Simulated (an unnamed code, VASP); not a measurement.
One calculation of Sr3SnO, two programs

INCAR

```
SYSTEM = Sr3SnO
PREC = Accurate
ENCUT = 520
EDIFF = 1E-6
ISMEAR = 0
SIGMA = 0.014
LREAL = .False.
LASPH = .True.
NELM = 100
ALGO = Normal
ISIF = 2
LWAVE = .False.
LCHARG = .True.
GGA = PE
LELF = .True.
LVHAR = .True.
NBANDS = 33
```

File KPOINTS:

```
Automatic mesh
0
Gamma
  5 5 5
  0 0 0
```

File POSCAR:

```
Sr3SnO
1.0
    5.1200000000      0.0000000000      0.0000000000
    0.0000000000      5.1200000000      0.0000000000
    0.0000000000      0.0000000000      5.1200000000
Sn Sr O
1 3 1
Direct
    0.0000000000      0.0000000000      0.0000000000
    0.5000000000      0.5000000000      0.0000000000
    0.5000000000      0.0000000000      0.5000000000
    0.0000000000      0.5000000000      0.5000000000
    0.5000000000      0.5000000000      0.5000000000
```

File input.yaml:

```yaml
crystal:
  lattice:
    - [5.12, 0.0, 0.0]
    - [0.0, 5.12, 0.0]
    - [0.0, 0.0, 5.12]
  atoms:
    - { symbol: Sn, position: [0.0, 0.0, 0.0] }
    - { symbol: Sr, position: [0.5, 0.5, 0.0] }
    - { symbol: Sr, position: [0.5, 0.0, 0.5] }
    - { symbol: Sr, position: [0.0, 0.5, 0.5] }
    - { symbol: O, position: [0.5, 0.5, 0.5] }
hamiltonian:
  xc: pbe
  pseudopotentials: { kind: paw }
kpoints:
  mp_grid: { grid: [5, 5, 5] }
scf:
  occupations: { method: gaussian, width: 0.014 }
output:
  forces: true
  stress: true
  eigenvalues: true
```

Alike in both runs: task single point; functional PBE; k mesh 5 × 5 × 5; occupations gaussian, width 0.014 eV; no spin polarisation.

```csv
,VASP,unnamed code
version,VASP 6.6.1,unnamed code
potentials or method,"VASP PAW PBE potentials, release 64 (Sn_d, Sr_sv, O)",unnamed-code PAW
plane-wave cutoff (eV),520,420
valence electrons in the cell,50,50
```

|  | VASP | unnamed code | unnamed code less VASP |
| --- | --- | --- | --- |
| gap on the k mesh at the Fermi level (eV) | none | none | - |
| pressure (GPa) | 1.6 | 1.5 | -0.20 |

A gap of «none» marks a metal or a gap that the smearing closes. With one functional, cell and mesh, what is left measures potentials, basis and numerics.

Run times:

|  | VASP | unnamed code |
| --- | --- | --- |
| wall time | not given | 3.6 s |
| run on | 1 core | 2 threads |
| processor | Intel Xeon 6975P-C (Granite Rapids) | Intel Xeon at 2.5 GHz (Skylake/Cascade Lake) |
| launch command | `mpirun -np 1 vasp_std > vasp.out` | `dft run input.yaml --threads 2 --pin off --max-ram 5632MiB --backend cpu --events-out ev --progress --plain --runs-dir out` |

Each run was timed once on a host shared with other jobs, which can slow it. A run may also have computed things that aren't shown. The unnamed code was a development build. These times show the scale of the cost.
